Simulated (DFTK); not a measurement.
ZnS (Wurtzite-2H):

```
Zn S
1.0
     3.81100    0.00000    0.00000
    -1.90550    3.30042    0.00000
     0.00000    0.00000    6.23400
Zn S
2 2
Direct
  0.66667 0.33333 0.50000
  0.33333 0.66667 0.00000
  0.66667 0.33333 0.88500
  0.33333 0.66667 0.38500
```

Base run:

| Quantity | Value |
| --- | --- |
| Program | DFTK 0.8.2 |
| Functional | PBE |
| Potentials or basis | dojo.nc.sr.pbe.v0_4_1.standard.upf (PBE) |
| Cutoff | 1143 eV |
| k mesh | 8 × 8 × 5 |
| Occupations | fermi-dirac, width 0.05 eV |
| Spin | no spin polarisation |

Its results: band gap on the k mesh 2.25 eV, direct; largest force 0.321 eV/Å.

Q: The run is repeated on the same cell with these changes: functional from PBE to PBEsol; potentials or basis from dojo.nc.sr.pbe.v0_4_1.standard.upf (PBE) to dojo.nc.sr.pbesol.v0_4_1.standard.upf (PBEsol). What comes out?

A: Band gap on the k mesh 2.11 eV, direct; largest force 0.306 eV/Å.

Caveats: an odd mesh through Γ misses points on the zone boundary, where band edges often lie.

Not every run made on this cell is shown here.

Wall times with 4 atoms in the input: PBEsol single point, 8.3 min on one thread of Intel Xeon Platinum 8488C (Sapphire Rapids); PBE single point, 8.5 min on one thread of Intel Xeon Platinum 8559C (Emerald Rapids). The times give a sense of scale, and aren't a controlled comparison. The hosts were shared with other jobs, which can slow a run.
